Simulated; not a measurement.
## Polymorphs of Ta₂GaC

Level of theory: DFT PBE, scalar-relativistic, plane waves, PAW. Settings: cutoff 420 eV, Γ-centred meshes no coarser than 0.19 Å⁻¹ for metals and 0.3 Å⁻¹ for insulators (2π included), Gaussian smearing.

These are static lattice energies at zero pressure. Only the structures computed here compete, so a lower one can exist. The k mesh leaves about 4 meV/atom of noise in metals. Spin–orbit coupling is left out. No run is spin-polarised.

```
#                        started from         space group  atoms  V (Å³/atom)  ΔE (meV/atom)  gap on mesh (eV)
1                       database cell  P6_3/mmc (No. 194)      8         14.4              0              0.00
2  layered alpha-NaFeO2 type, changed      R-3m (No. 166)      4         14.6             95              0.00
```

The lowest structure: Space group P6_3/mmc (No. 194), hexagonal, a = 3.124 Å, c = 13.633 Å. Around Ta lie 3 C at 2.18 Å; Ga has 6 Ta at 2.83 Å and 6 Ga at 3.12 Å; around C lie 6 Ta at 2.18 Å. Its energy against the elements is -0.53 eV/atom. Energies over the elements count from the lowest elemental structures computed at the same level, with no empirical corrections.

```cif
data_structure
_symmetry_space_group_name_H-M 'P6_3/mmc'
_symmetry_Int_Tables_number 194
_cell_length_a 3.1242
_cell_length_b 3.1242
_cell_length_c 13.6333
_cell_angle_alpha 90.000
_cell_angle_beta 90.000
_cell_angle_gamma 120.000
_cell_volume 115.24
loop_
_atom_site_label
_atom_site_type_symbol
_atom_site_symmetry_multiplicity
_atom_site_Wyckoff_symbol
_atom_site_fract_x
_atom_site_fract_y
_atom_site_fract_z
_atom_site_occupancy
Ta1 Ta 4 f 0.33333 0.66667 0.59017 1
Ga1 Ga 2 c 0.33333 0.66667 0.25000 1
C1 C 2 a 0.00000 0.00000 0.00000 1
```

The second: Space group R-3m (No. 166), trigonal, a = 3.137 Å, c = 20.589 Å. Ta has 3 C at 2.17 Å; Ga is coordinated by 6 Ta at 2.87 Å and 6 Ga at 3.14 Å; C is coordinated by 6 Ta at 2.17 Å.

Cost: 8 of the runs behind this took 2.5 s to 6.6 min of wall time each (median 86 s), on 1 to 4 threads of Arm Neoverse V2 (where recorded). Some hosts were shared, so the times are rough. The program was a development build.
